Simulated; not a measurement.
## Coordination and ⁸⁷Sr quadrupole coupling in SrHfO3

Cell: a Materials Project structure (computed, not necessarily an observed phase), taken as it stands.

```
CELL_PARAMETERS angstrom
4.05570 -4.10025 0.00000
4.05570 4.10025 0.00000
0.00000 0.00000 8.15933
ATOMIC_POSITIONS crystal
Sr 0.99051 0.00949 0.75000
Sr 0.00949 0.99051 0.25000
Sr 0.49338 0.50662 0.75000
Sr 0.50662 0.49338 0.25000
Hf 0.50000 0.00000 0.00000
Hf 0.50000 0.00000 0.50000
Hf 0.00000 0.50000 0.00000
Hf 0.00000 0.50000 0.50000
O 0.96052 0.45364 0.75000
O 0.03948 0.54636 0.25000
O 0.45364 0.96052 0.25000
O 0.54636 0.03948 0.75000
O 0.21901 0.78099 0.54185
O 0.78099 0.21901 0.04185
O 0.78099 0.21901 0.45815
O 0.21901 0.78099 0.95815
O 0.28302 0.28302 0.00000
O 0.71698 0.71698 0.50000
O 0.71698 0.71698 0.00000
O 0.28302 0.28302 0.50000
```

Sites (sets of like atoms) are named by element and the number of their first atom in this list.

Method: Kohn–Sham DFT, r2SCAN, plane waves and PAW, scalar-relativistic, 500 eV cutoff, Γ-centred 4×4×3 k-points, Fermi–Dirac smearing 0.02 eV.

Q(⁸⁷Sr) = 305.0 mb.

(1) Order the Sr environments from the weakest to the strongest quadrupole coupling.
A. Sr1: 4 O at 2.53–2.57 Å; also 8 O at 2.94–3.21 Å
B. Sr3: 12 O at 2.69–3.35 Å

Answers

(1) B (13.8 MHz, η = 0.96), A (61.2 MHz, η = 0.53).

Like point charges on the first shell alone (each adding as 1/d³) would give the same order.

Without spin–orbit coupling (the program notes it for Sr) the gradients can shift by some per cent, and by up to a factor of two, as the program warns.

Cost: the run behind this (20 atoms in its input) took 2 min of wall time on one thread of Arm Neoverse V2. Command: `dft run input.yaml --threads 1 --pin off --max-ram 3072MiB --backend cpu --events-out ev --progress --plain --runs-dir out`. The host was shared, so the time is rough. The program was a development build.
